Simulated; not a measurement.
# MgF2 (Sellaite) (P1): convergence with xc grid

Aim: find how far xc grid must go before the results for MgF2 (Sellaite) settle, at PBE. This setting moves, with any that are tied to it; all else stays.

Program: an electronic-structure code. These are calculated values, not measurements. Logs are shortened: lines on timing, memory, paths and dates and some standing lists are left out, and cuts for length are marked.

### Step 1. The cell of the first run

The typed cell holds 6 atoms: a = 4.625 Å, b = 4.625 Å, c = 3.052 Å, α = 90.00°, β = 90.00°, γ = 90.00°.

The cell isn't the ideal one: atoms moved at random, drawn with an rms of 0.05 Å.

### Step 2. With xc grid 1

Input file input.yaml:

```yaml
crystal:
  lattice:
    - [4.625, 0.0, 0.0]
    - [0.0, 4.625, 0.0]
    - [0.0, 0.0, 3.052]
  atoms:
    - { symbol: Mg, position: [0.499491, 0.498556, 0.492573] }
    - { symbol: Mg, position: [-0.002854, -0.006261, -0.012703] }
    - { symbol: F, position: [0.804891, 0.198522, 0.504082] }
    - { symbol: F, position: [0.698019, 0.680444, -0.005814] }
    - { symbol: F, position: [0.200171, 0.79432, 0.494813] }
    - { symbol: F, position: [0.304842, 0.303637, 0.005682] }
hamiltonian:
  xc: pbe
  pseudopotentials: { kind: paw }
kpoints:
  mp_grid: { grid: [4, 4, 6] }
scf:
  occupations: { method: fermi_dirac, width: 0.1 }
output:
  forces: true
  stress: true
  eigenvalues: true
basis:
  xc_grid: 1
```

Potentials or basis: built-in PAW.

Started as:

```console
$ dft run input.yaml --threads 2 --pin off --max-ram 5632MiB --backend cpu --events-out ev --progress --plain --runs-dir out
```

Log:

```text
Warning: RAYON_NUM_THREADS=2 ignored (pool sized by the plan → 2); use --threads N
Engine: dft, x86_64-unknown-linux-gnu
Pseudopotentials: kind: paw
Pseudopotential: Mg, paw, valence charge 10, recommended cutoff 420 eV (normal), Mg.paw
Pseudopotential: F, paw, valence charge 7, recommended cutoff 420 eV (normal), F.paw
Functional definition: PBE
  parameter kappa = 0.804
  parameter beta = 0.06672455060314922
  exchange = pbe_x(kappa = kappa, mu = beta*pi^2/3)
  correlation = pbe_c(beta = beta)
Crystal: 6 atoms, lattice volume = 65.284 Å³
Basis set: ecut = 420 eV, 1259 PW (Γ)
Bands: 30, of which v1, the nominal top of the filled ones, is band 24 counted from 1 (23 counted from 0)
Symmetry: 1 space group operations
Space group: P1 (ITA 1), of the structure as read, at distance tolerance 4.0e-5 Å
k-points: 52 of 96 (time reversal used)
Non-local potential: Mg, projectors of the file, l = 0: 3, l = 1: 2, l = 2: 1
Non-local potential: F, projectors of the file, l = 0: 2, l = 1: 2, l = 2: 1
PAW form: soft (Blöchl's): semilocal exchange-correlation on the pseudo side does not see the compensation charge
PAW one-centre angular grid: Mg, 110 points (default); XC on 64 Gauss nodes
PAW one-centre angular grid: F, 110 points (default); XC on 64 Gauss nodes
Initial density: superposition of atomic densities (neutral atoms: chi_scale 0, normalization atom), corrected by the library's trained network
Initial wavefunctions: pseudopotential atomic-orbital guess
Functional: x = pbe(κ = 0.804, μ = 0.2195149727645171), c = pbe(β = 0.06672455060314922)
SCF iter   1: F=—  HF=-7091.024510 eV  |F-HF|=—  |Δ(HF+E_count)|=         —  Δρ=7.05e-4  dr2=1.96e-4  ethr=1.77e-3  ⟨swp⟩=5.5  Hψ=6863  notcnv=0  defer=6
preconditioner: auto → Resta (q_TF=auto, 2.592 Å⁻¹)  ε∞=2.7  [insulator: Δε(μ)=7.103 eV  Ē_g=19.721 eV  σ=0.100 eV  W_gap=1.00  n_scr=18 (ndim 8)  ℏωp=26.0 eV  f_vac=0.091  D(μ)=0.00/eV (n_scr^D=0)  ε∞_Penn≈2.7]
SCF iter   2: F=—  HF=-7091.024500 eV  |F-HF|=—  |Δ(HF+E_count)|=   1.02e-5  Δρ=4.00e-4  dr2=7.84e-5  ethr=4.08e-7  ⟨swp⟩=2.1  Hψ=3228  notcnv=0  defer=10
SCF iter   3: F=—  HF=-7091.024673 eV  |F-HF|=—  |Δ(HF+E_count)|=   1.72e-4  Δρ=1.87e-4  dr2=1.71e-5  ethr=1.63e-7  ⟨swp⟩=2.0  Hψ=2713  notcnv=0
automatic band count: iteration 3 solves 29 bands in place of 30: the levels show a gap, and the empty bands left out lie too high to hold charge; the band table lists the bands solved (type scf.n_extra_bands for more)
SCF iter   4: F=—  HF=-7091.024670 eV  |F-HF|=—  |Δ(HF+E_count)|=   2.61e-6  Δρ=4.87e-5  dr2=9.94e-7  ethr=3.55e-8  ⟨swp⟩=2.0  Hψ=2153  notcnv=0
SCF iter   5: F=—  HF=-7091.024671 eV  |F-HF|=—  |Δ(HF+E_count)|=   7.02e-7  Δρ=2.75e-5  dr2=2.85e-7  ethr=2.07e-9  ⟨swp⟩=2.0  Hψ=2658  notcnv=0
SCF iter   6: F=-7091.024671 eV  HF=-7091.024671 eV  |F-HF|=1.60e-9  |Δ(HF+E_count)|=   3.65e-7  Δρ=6.30e-6  dr2=1.21e-8  ethr=2.08e-10  ⟨swp⟩=6.8  Hψ=6236  notcnv=0
SCF 1 converged in 6 iterations: F = -7091.024671 eV  dr2 = 1.21e-8
SCF converged after 6 iterations
Free energy (F): -7091.024671 eV
Harris-Foulkes:  -7091.024671 eV  (|F-HF|=1.60e-9)
Internal energy: -7091.024671 eV  (E = F + TS)
E sigma→0 (E₀):  -7091.024671 eV
Fermi energy:    6.091197 eV
--- Per-component energies (eV) ---
  E_band       = -817.900133
  E_kinetic    = 987.773463
  E_local      = -5314.136895  (includes V_loc(G=0)·N_el)
  E_nonlocal   = 483.957458
  E_hartree    = 1917.009774
  E_xc         = -380.972787
  E_vxc        = -488.853947  (∫ρ·V_xc dr)
  E_paw        = -1387.876737  (= ΣΔE_a)
  E_vpaw       = -320.672227  (= ΣTr[D̂ρ^β])
  E_aug_tail   = 0.008332  (compensation charges beyond the density's cutoff)
  E_ewald      = -3396.787281
  E_smearing   = -0.000000  (= −TS)
  E_closure    = 0.000000  (closes the sum)
  Σ components = -7091.024671   (vs F -7091.024671, Δ=0.00e0)
--- Forces (eV/Å), atoms counted from 1 ---
  atom   1  Mg     0.00698347    -0.27899596     0.21497718
  atom   2  Mg     0.15370355     0.08435189     0.31955163
  atom   3  F      0.06081379    -0.32817765    -0.23728293
  atom   4  F      0.32342683     0.56379042    -0.00725966
  atom   5  F     -0.27009160     0.35331234    -0.05847973
  atom   6  F     -0.27646550    -0.39577915    -0.23177261
  max |Σ_I F_I| component: 1.63e-3 eV/Å
--- Stress (GPa, compression-positive) ---
        4.711608      -0.203528       0.427620
       -0.203528       4.665391       0.069230
        0.427621       0.069230       5.234910
  P = ⅓ Tr σ = 4.8706 GPa (48.706 kbar)
--- Band table (eV; the first three rows and the last of 52) ---
  k-point 0: bands = ["-68.5408", "-68.2144", "-35.3142", "-35.2946", "-35.2894", "-34.9964", "-34.9736", "-34.9587", "-18.3049", "-17.5106", "-17.4723", "-17.3429", "-1.6113", "-0.0540", "0.3005", "0.4364", "0.5392", "0.5807", "1.2096", "1.2272", "1.7240", "2.1099", "2.1387", "2.4517", "9.5602", "14.6478", "14.8064", "16.2047", "16.8764"]
  k-point 1: bands = ["-68.5403", "-68.2138", "-35.3120", "-35.3001", "-35.2936", "-34.9938", "-34.9732", "-34.9703", "-18.2040", "-17.5011", "-17.4651", "-17.3417", "-1.4407", "0.1255", "0.2842", "0.3717", "0.4650", "0.5497", "0.9807", "1.0029", "1.2547", "2.0209", "2.0452", "2.3202", "10.3529", "15.2235", "15.4242", "16.4961", "16.9395"]
  k-point 2: bands = ["-68.5392", "-68.2127", "-35.3218", "-35.3068", "-35.2920", "-34.9950", "-34.9881", "-34.9712", "-17.9553", "-17.5282", "-17.4463", "-17.3424", "-1.0145", "-0.0953", "0.0569", "0.3375", "0.4094", "0.4946", "0.6396", "0.8186", "0.9381", "1.7728", "1.7933", "1.9378", "12.1697", "16.0335", "16.4886", "16.7659", "17.2111"]
  k-point 51: bands = ["-68.5386", "-68.2121", "-35.3324", "-35.3046", "-35.2913", "-35.0065", "-34.9858", "-34.9706", "-17.6485", "-17.6389", "-17.4755", "-17.3734", "-1.3275", "-1.2732", "-0.5938", "-0.5429", "0.9412", "0.9456", "1.0224", "1.1911", "1.8010", "1.8344", "1.9470", "2.0141", "15.5801", "15.7083", "15.8095", "15.8666", "16.9929"]
```

Wall time 1.1 s (2 threads of AMD EPYC 9R45 (Zen 5), shared host); peak memory 0.37 GiB.

Results:

```
Free energy            : -7091.0247 eV
Pressure               : 4.9 GPa
Largest force          : 0.650 eV/Å
Band gap on the k mesh : 7.11 eV, direct
```

### Step 3. With xc grid 2

input.yaml, as its differences from that of step 2:

```diff
@@ -24,2 +24,2 @@
 basis:
-  xc_grid: 1
+  xc_grid: 2
```

Potentials or basis: built-in PAW.

Started as:

```console
$ dft run input.yaml --threads 2 --pin off --max-ram 5632MiB --backend cpu --events-out ev --progress --plain --runs-dir out
```

It took 1.1 s on 2 threads of AMD EPYC 9R45 (Zen 5), shared host; peak memory 0.39 GiB.

What came out:

```
Free energy            : -7091.0245 eV
Pressure               : 4.9 GPa
Largest force          : 0.650 eV/Å
Band gap on the k mesh : 7.11 eV, direct
```

### Step 4. With xc grid 3

input.yaml, as its differences from that of step 3:

```diff
@@ -24,2 +24,2 @@
 basis:
-  xc_grid: 2
+  xc_grid: 3
```

Started as:

```console
$ dft run input.yaml --threads 2 --pin off --max-ram 5632MiB --backend cpu --events-out ev --progress --plain --runs-dir out
```

Run time: 1.2 s. Hardware: 2 threads of AMD EPYC 9R45 (Zen 5), shared host; peak memory 0.4 GiB.

Results (log left out):

```
Free energy            : -7091.0246 eV
Pressure               : 4.9 GPa
Largest force          : 0.650 eV/Å
Band gap on the k mesh : 7.11 eV, direct
```

### Step 5. With xc grid 4

input.yaml, as its differences from that of step 4:

```diff
@@ -24,2 +24,2 @@
 basis:
-  xc_grid: 3
+  xc_grid: 4
```

Started as:

```console
$ dft run input.yaml --threads 2 --pin off --max-ram 5632MiB --backend cpu --events-out ev --progress --plain --runs-dir out
```

Wall time 1.3 s (2 threads of AMD EPYC 9R45 (Zen 5), shared host); peak memory 0.44 GiB.

It converged, with:

```
Free energy            : -7091.0246 eV
Pressure               : 4.9 GPa
Largest force          : 0.650 eV/Å
Band gap on the k mesh : 7.11 eV, direct
```

### Step 6. With xc grid 5

input.yaml, as its differences from that of step 5:

```diff
@@ -24,2 +24,2 @@
 basis:
-  xc_grid: 4
+  xc_grid: 5
```

Potentials or basis: built-in PAW.

Started as:

```console
$ dft run input.yaml --threads 2 --pin off --max-ram 5632MiB --backend cpu --events-out ev --progress --plain --runs-dir out
```

Wall time 1.6 s (2 threads of AMD EPYC 9R45 (Zen 5), shared host); peak memory 0.5 GiB.

The run converged. Its results:

- Free energy: -7091.0246 eV
- Pressure: 4.9 GPa
- Largest force: 0.650 eV/Å
- Band gap on the k mesh: 7.11 eV, direct

### Step 7. Summary

| xc grid | energy less the tightest run, at zero smearing (meV/atom) | SCF cycles | CPU time (s) | peak memory (GiB) |
| --- | --- | --- | --- | --- |
| 1 | -0.01 | 6 | 2.1 | 0.37 |
| 2 | 0.01 | 6 | 2.2 | 0.39 |
| 3 | 0.00 | 6 | 2.4 | 0.4 |
| 4 | 0.00 | 6 | 2.6 | 0.44 |
| 5 | 0.00 | 6 | 3 | 0.5 |

Against the tightest run, the energy stays within 1 meV/atom from 1 on. The tightest run that finished is the yardstick and may itself not be fully converged.
